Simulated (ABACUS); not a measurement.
ScAl:

```
CELL_PARAMETERS angstrom
3.37035 0.00000 0.00000
0.00000 3.37035 0.00000
0.00000 0.00000 3.37035
ATOMIC_POSITIONS crystal
Sc 0.50000 0.50000 0.50000
Al 0.00000 0.00000 0.00000
```

The cell comes from a database or a generator and needn't be the stable form of this composition.

```yaml
Program: ABACUS 3.10.1
Task: single point
Functional: PBE
Potentials_or_basis: PseudoDojo NC SR 0.4.1 PBE standard
Cutoff: 1075 eV
Density_cutoff: 4299 eV
Basis: plane waves
k_mesh: 8 × 8 × 8
Occupations: fermi-dirac, width 0.05 eV
Spin: no spin polarisation
```

On this cell: pressure 0.5 GPa; largest force zero by symmetry; band gap on the k mesh none (metal or under the smearing width).

The same run follows on a disturbed copy (atoms moved at random, drawn with an rms of 0.05 Å):

```
Sc Al
1.0
     3.37035    0.00000    0.00000
     0.00000    3.37035    0.00000
     0.00000    0.00000    3.37035
Sc Al
1 1
Direct
  0.51060 0.50626 0.49755
  0.02527 0.99959 0.98962
```

Question: What changes?

Answer: The energy (extrapolated to zero smearing) moves by +4.6 meV/atom; pressure 0.6 GPa; largest force 0.304 eV/Å; band gap on the k mesh none (metal or under the smearing width).

Forces on the atoms (eV/Å):
```
Sc   0.248 -0.114 -0.135
Al  -0.248  0.114  0.135
```

Stress tensor (GPa, compression positive):
```
 0.57 -0.06 -0.07
-0.06  0.61  0.03
-0.07  0.03  0.60
```

Caveats: there are fewer bands than atomic start orbitals, so a level may be missed at k points of high symmetry.

Of two timed runs behind this (PBE single point; inputs of 2 atoms), the shorter needed 8.6 s of wall time and the longer 57 s, on 4 MPI ranks of Intel Xeon Platinum 8488C (Sapphire Rapids). Launch command: `OMP_NUM_THREADS=1 mpirun -np 4 abacus > log`. The hosts were shared with other jobs.
